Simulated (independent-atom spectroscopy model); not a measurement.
# Li₅OsO₆: microprobe k-ratios

Material: Li₅OsO₆, density 5.232 g/cm³ (from a DFT-relaxed cell). Simulated microprobe data: single-scattering Monte Carlo (8000 tracks, Dirac elastic cross sections, Joy-Luo stopping), k-ratios against notional pure-element standards, absorption on the way out, no fluorescence or Coster-Kronig feeding. H to Be give no line. Absorption of lines under 1 keV comes from tables that are poor there, so their k-ratios are uncertain by tens of per cent; lines near an edge of the matrix are ill-defined too.

Input settings:

```yaml
task: "epma"
elements: ["Li", "Os", "O"]
counts: [5, 1, 6]
density: 5.232   # g/cm^3
beam_energy: 15.0   # keV
take_off_angle: 40   # deg
```

Beam 15 keV at normal incidence, take-off angle 40°.

```csv
line,mass share (%),k-ratio,k / mass fraction,escaping fraction,mean depth (nm)
Os Mα,59.3,0.508,0.86,0.81,310
O Kα,29.9,0.158,0.53,0.29,330
```

Run: 0.50 s of CPU time on 1 thread of Intel(R) Xeon(R) Processor @ 2.60GHz (shared host), peak memory 0.87 GiB. The time includes the standards where they had not yet been cached.
